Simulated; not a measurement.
A plane-wave DFT run (scalar-relativistic PAW potentials unless the input names others): input and command.

```yaml
crystal:
  lattice:
    - [4.4673981726, 0.0, 0.0]
    - [-2.2336990863, 3.8688803063, 0.0]
    - [0.0, 0.0, 7.1668759578]
  atoms:
    - { symbol: Ga, position: [0.6666666667, 0.3333333333, 0.4985511445] }
    - { symbol: Ga, position: [0.3333333333, 0.6666666667, -0.0014488555] }
    - { symbol: Sb, position: [0.6666666667, 0.3333333333, 0.8763488555] }
    - { symbol: Sb, position: [0.3333333333, 0.6666666667, 0.3763488555] }
basis:
  ecutwfc: 420
kpoints:
  mp_grid: { grid: [1, 1, 1] }
hamiltonian:
  xc: pbe
scf:
  occupations: { method: gaussian, width: 0.1 }
  max_iter: 100
output:
  forces: true
  eigenvalues: true
  stress: true
```

```bash
dft run input.yaml --threads 1 --pin off --max-ram 2560MiB --backend cpu --events-out ev --progress --plain --runs-dir out
```

Abridged log:
```
Pseudopotentials: kind: paw
Pseudopotential: Ga, paw, valence charge 13, recommended cutoff 420 eV (normal)
Pseudopotential: Sb, paw, valence charge 15, recommended cutoff 420 eV (normal)
Functional definition: PBE
Crystal: 4 atoms, lattice volume = 123.871 Å³
Basis set: ecut = 420 eV, 2429 PW (Γ), exchange–correlation on 60×60×96 points (8 copies of the dense FFT grid, shifted against one another)
Bands: 34, of which v1, the nominal top of the filled ones, is band 28 counted from 1 (27 counted from 0)
Symmetry: 12 space group operations
Space group: P63mc (ITA 186), of the structure as read, at distance tolerance 5.0e-5 Å
k-points: 1
Initial density: superposition of atomic densities (neutral atoms: chi_scale 0, normalization atom), corrected by the library's trained network
Initial wavefunctions: pseudopotential atomic-orbital guess
Functional: x = pbe(κ = 0.804, μ = 0.21951497), c = pbe(β = 0.06672455)
SCF iter   1: F=—  HF=-20519.318124 eV  |F-HF|=—  |Δ(HF+E_count)|=         —  Δρ=2.97e-2  dr2=1.06e0  ethr=1.77e-3  ⟨swp⟩=9.0  Hψ=153  notcnv=0
SCF iter   2: F=—  HF=-20519.360221 eV  |F-HF|=—  |Δ(HF+E_count)|=   4.21e-2  Δρ=2.74e-2  dr2=1.81e0  ethr=1.77e-3  ⟨swp⟩=3.0  Hψ=79  notcnv=0
SCF iter   3: F=—  HF=-20519.366263 eV  |F-HF|=—  |Δ(HF+E_count)|=   6.04e-3  Δρ=2.40e-2  dr2=1.30e0  ethr=1.77e-3  ⟨swp⟩=2.0  Hψ=64  notcnv=0
SCF iter   4: F=—  HF=-20519.196083 eV  |F-HF|=—  |Δ(HF+E_count)|=   1.70e-1  Δρ=1.39e-2  dr2=4.63e-1  ethr=1.77e-3  ⟨swp⟩=2.0  Hψ=46  notcnv=0
SCF iter   5: F=—  HF=-20519.144840 eV  |F-HF|=—  |Δ(HF+E_count)|=   5.12e-2  Δρ=5.56e-3  dr2=4.78e-2  ethr=8.27e-4  ⟨swp⟩=2.0  Hψ=38  notcnv=0
SCF iter   6: F=—  HF=-20519.139635 eV  |F-HF|=—  |Δ(HF+E_count)|=   5.21e-3  Δρ=2.12e-3  dr2=9.29e-3  ethr=8.54e-5  ⟨swp⟩=2.0  Hψ=64  notcnv=0
SCF iter   7: F=—  HF=-20519.143996 eV  |F-HF|=—  |Δ(HF+E_count)|=   4.36e-3  Δρ=4.88e-3  dr2=4.63e-2  ethr=1.66e-5  ⟨swp⟩=2.0  Hψ=44  notcnv=0  recentre
SCF iter   8: F=—  HF=-20519.139667 eV  |F-HF|=—  |Δ(HF+E_count)|=   4.33e-3  Δρ=8.88e-4  dr2=1.25e-3  ethr=1.66e-5  ⟨swp⟩=3.0  Hψ=65  notcnv=0
SCF iter   9: F=—  HF=-20519.139639 eV  |F-HF|=—  |Δ(HF+E_count)|=   2.79e-5  Δρ=4.90e-4  dr2=5.25e-4  ethr=2.24e-6  ⟨swp⟩=1.0  Hψ=34  notcnv=0
SCF iter  10: F=—  HF=-20519.139596 eV  |F-HF|=—  |Δ(HF+E_count)|=   4.34e-5  Δρ=2.00e-4  dr2=9.52e-5  ethr=9.38e-7  ⟨swp⟩=1.0  Hψ=34  notcnv=0
SCF iter  11: F=—  HF=-20519.139622 eV  |F-HF|=—  |Δ(HF+E_count)|=   2.68e-5  Δρ=8.12e-5  dr2=1.34e-5  ethr=1.70e-7  ⟨swp⟩=1.0  Hψ=34  notcnv=0
SCF iter  12: F=—  HF=-20519.139622 eV  |F-HF|=—  |Δ(HF+E_count)|=   9.68e-7  Δρ=1.57e-5  dr2=5.73e-7  ethr=2.40e-8  ⟨swp⟩=1.0  Hψ=34  notcnv=0
SCF iter  13: F=-20519.139621 eV  HF=-20519.139622 eV  |F-HF|=3.68e-8  |Δ(HF+E_count)|=   1.19e-8  Δρ=5.70e-6  dr2=7.92e-8  ethr=1.79e-10  ⟨swp⟩=4.0  Hψ=139  notcnv=0
SCF 1 converged in 13 iterations: F = -20519.139621 eV  dr2 = 7.92e-8
SCF converged after 13 iterations
Free energy (F): -20519.139621 eV
Harris-Foulkes:  -20519.139622 eV  (|F-HF|=3.68e-8)
Internal energy: -20518.943052 eV  (E = F + TS)
E sigma→0 (E₀):  -20519.041337 eV
Entropy (-TS):   -0.196570 eV (-49.142 meV/atom)
Fermi energy:    7.056899 eV
--- Forces (eV/Å), atoms counted from 1 ---
  atom   1  Ga     0.00000000     0.00000000    -0.50499725
  atom   2  Ga     0.00000000     0.00000000    -0.50499725
  atom   3  Sb     0.00000000     0.00000000     0.50498939
  atom   4  Sb     0.00000000     0.00000000     0.50498939
--- Stress (GPa, compression-positive) ---
       49.604482       0.000000       0.000000
        0.000000      49.604482       0.000000
        0.000000       0.000000       8.316215
  P = ⅓ Tr σ = 35.8417 GPa (358.417 kbar)
```

Q: What should be changed?

A: The fault is one k-point for a small cell (kpoints.mp_grid.grid: [12, 12, 8] → [1, 1, 1], the first being the value of the sound run). Setting it back cures it. The run converged all the same, with an energy at zero smearing 4.1 eV/atom above the reference's, pressure 35.84 GPa, largest force 0.505 eV/Å, no gap on the mesh, so convergence alone doesn't show that an input is right. A reference run on usual settings, whose relaxation ended at this geometry, converged, and the end of its own relaxation has pressure -1.32 GPa, largest force 0.000 eV/Å, no gap on the mesh (its cell was held, or driven to that pressure on purpose).

The run took 1.1 s on 1 thread of Arm Neoverse V1, on a shared host, peak memory 0.3 GiB.